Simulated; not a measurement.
# SnAu: how the energy converges with the cutoff

SnAu, P6_3/mmc, a = 4.314 Å, c = 5.512 Å. The structure is a COD entry; whether it is the stable form wasn't checked. The program: PBEsol, PAW, cutoff varied, Γ-centred 12×12×8 mesh on 4 atoms, Gaussian smearing 0.10 eV; no spin polarisation. Single points at one geometry, the cutoff alone changed; ΔE is the energy at zero smearing over the run at 850 eV (runs within 0.3 meV/atom of it are left out). The runs up to 380 eV lie under the cutoff recommended for these PAW datasets.

| cutoff (eV) | ΔE (meV/atom) |
| --- | --- |
| 150 | ? |
| 200 | 7377.54 |
| 250 | 938.14 |
| 300 | 77.87 |
| 350 | 6.02 |
| 380 | 2.80 |
| 420 | 1.47 |
| 460 | 0.65 |

Q: Assume ΔE falls exponentially with the cutoff, fit y = ln ΔE against x, the cutoff in eV, to the other rows, and predict the missing value.

A: y = 8.906, 6.844, 4.355, 1.795, 1.030, 0.385, -0.431. Means x = 337.1, y = 3.2691; Σ(Δx)² = 51743, ΣΔxΔy = -1933; the slope is their ratio. y = 15.87 − 0.03737 x, a factor of ten per 62 eV. At 150 eV this gives ΔE = 28695.63 meV/atom. The run gave 45551.53, a ratio of 0.63. Between neighbouring rows the decay runs from a factor of ten per 45 eV to one per 143 eV, so one exponential is only a rough guide.

Time and hardware: 12 of the runs behind this (PBEsol single point; inputs of 4 atoms) took 8.5 to 69 s of wall time each (median 19 s), on one thread of Arm Neoverse V2 or Intel Xeon at 2.5 GHz (Skylake/Cascade Lake). The hosts were shared with other jobs. The program was a development build.
